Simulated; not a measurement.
# KMgH₃ (Pm-3m), one atom moved over a plane

Theory: DFT LDA, scalar-relativistic, plane waves, PAW. Cutoff 420 eV, Γ-centred 8×8×8 k-points, Gaussian smearing of 0.05 eV. No spin polarisation. Energies are free energies at this smearing, counted from the undisturbed cell; pressure is positive in compression.

Reference structure (as given, not relaxed at this level; it stands at -2.9 GPa, and it needn't be the usual structure):

```
K Mg H
1.0
     4.02500    0.00000    0.00000
     0.00000    4.02500    0.00000
     0.00000    0.00000    4.02500
K Mg H
1 1 3
Cartesian
  0.0000 0.0000 0.0000
  2.0125 2.0125 2.0125
  0.0000 2.0125 2.0125
  2.0125 0.0000 2.0125
  2.0125 2.0125 0.0000
```

Atom 3 (H) is moved by p along (1.000, 0.000, 0.000) and q along (0.000, 0.000, 1.000) (Å), all else fixed. Points are written (p, q).

Energy above the undisturbed cell in eV/cell (a dash: not computed):

```
 p \ q  -0.300  -0.150  0.000  0.150  0.300
-0.300    0.26    0.23   0.22   0.23   0.26
-0.150    0.11    0.06   0.05   0.06   0.11
 0.000    0.06    0.02   0.00   0.02   0.06
 0.150    0.11    0.06   0.05   0.06   0.11
 0.300    0.26    0.23   0.22   0.23   0.26
```

Pressure in GPa:

```csv
p \ q,-0.300,-0.150,0.000,0.150,0.300
-0.300,-1.7,-1.6,-1.6,-1.6,-1.7
-0.150,-2.6,-2.6,-2.6,-2.6,-2.6
0.000,-2.9,-2.9,-2.9,-2.9,-2.9
0.150,-2.6,-2.6,-2.6,-2.6,-2.6
0.300,-1.7,-1.6,-1.6,-1.6,-1.7
```

Gap on the k-mesh in eV:

```
 p \ q  -0.300  -0.150  0.000  0.150  0.300
-0.300    2.00    2.06   2.07   2.06   2.00
-0.150    1.99    2.05   2.06   2.05   1.99
 0.000    1.99    2.04   2.06   2.04   1.99
 0.150    1.99    2.05   2.06   2.05   1.99
 0.300    2.00    2.06   2.07   2.06   2.00
```

Timing: 9 of the runs behind this (LDA single point; inputs of 5 atoms) took 3.5 to 26 s of wall time each (median 13 s), on one thread of Arm Neoverse V1. Launch command: `dft run input.yaml --threads 1 --pin off --max-ram 2560MiB --backend cpu --events-out ev --progress --plain --runs-dir out`. The hosts were shared, so the times are rough. The program was a development build.
